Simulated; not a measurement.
## GdTiGe

**What was measured.** A cell as deposited of tetragonal GdTiGe (space group I4/mmm), temperature not stated, from the Crystallography Open Database (2003), has a, c = 4.080, 15.450 Å and 21.43 Å³/atom.

The computed numbers are results of PBE+U (U_eff = 6 eV on Gd 4f), scalar-relativistic (collinear spin) in a plane-wave PAW code at 420 eV, 8×8×8 k-mesh, Gaussian smearing of 0.05 eV; PAW files: the program's generated set soft_2.

Space group I4/mmm (No. 139). a = 4.073 Å, b = 4.073 Å, c = 15.671 Å, α = 90.00°, β = 90.00°, γ = 90.00°
```
atom  site  symmetry       x       y       z
  Gd    4e       4mm  0.0000  0.0000  0.3248
  Ti    4c      mmm.  0.0000  0.5000  0.0000
  Ge    4e       4mm  0.0000  0.0000  0.1194
```

The chain of runs began from a cell as deposited in COD, expanded in volume.

Magnetic state: ferromagnetic, site spin moments Gd 7.30; Ti 0.77; Ge -0.06 μB.

The cell above was scaled in volume, and shape and atoms were relaxed at each volume within its symmetry. Energies are counted from the cell above.

Cell and atoms are those of this level's equilibrium.

```tsv
V (Å³/atom)	ΔE (meV/atom)	P (GPa)	largest moment (μB)
20.47	18.0	5.1	7.29
20.80	9.2	3.6	7.29
21.23	2.1	1.7	7.30
21.67	0.0	-0.1	7.30
22.10	2.3	-1.6	7.30
22.53	8.6	-3.0	7.31
23.18	24.7	-4.8	7.31
23.83	47.6	-6.4	7.31
```

**Question.** What do the points give for the equilibrium volume, the bulk modulus and its pressure derivative (third-order Birch–Murnaghan)?

**Answer.** V0 = 21.65 Å³/atom, B0 = 82 GPa, B0′ = 4.3.

B0·V0 = 82.0 GPa × 21.65 Å³ = 11.09 eV/atom sets the scale: near the minimum ΔE ≈ ½ B0 V0 x², with x = V/V0 − 1, and a pressure of 0.8 GPa squeezes the volume by about 1 %. At the ends of the curve: x = −5.4 % predicts 16.3 meV/atom and the run gives 18.0; x = +10.1 % predicts 56.4 meV/atom and the run gives 47.6. The curve is steeper than the parabola on the compressed side and flatter on the expanded side: the bulk modulus rises with pressure.

**Against experiment.** PBE+U gives 4.073, 15.671 Å and 21.67 Å³/atom, +1.1 % in volume (+0.4 % in length) from the database's cell. The axes miss by −0.2 %, +1.4 %, so errors cancel in the volume. PBE tends to overestimate volumes, and a Hubbard U, which takes the open shell out of the bonding, usually adds to that.

Open d and f shells can converge to several self-consistent states; this is the one that the run reached. No spin–orbit coupling, a notable omission for heavy elements. Site moments are of spin, integrated over atomic spheres.

Time and hardware: 8 of the runs behind this (inputs of 6 atoms) took 1.9 to 2.5 min of wall time each (median 2.2 min), on 4 threads of Arm Neoverse V1. Launch command: `dft run input.yaml --threads 4 --pin off --max-ram 8192MiB --backend cpu --events-out ev --progress --plain --runs-dir out`. The hosts were shared, and the program was a development build.
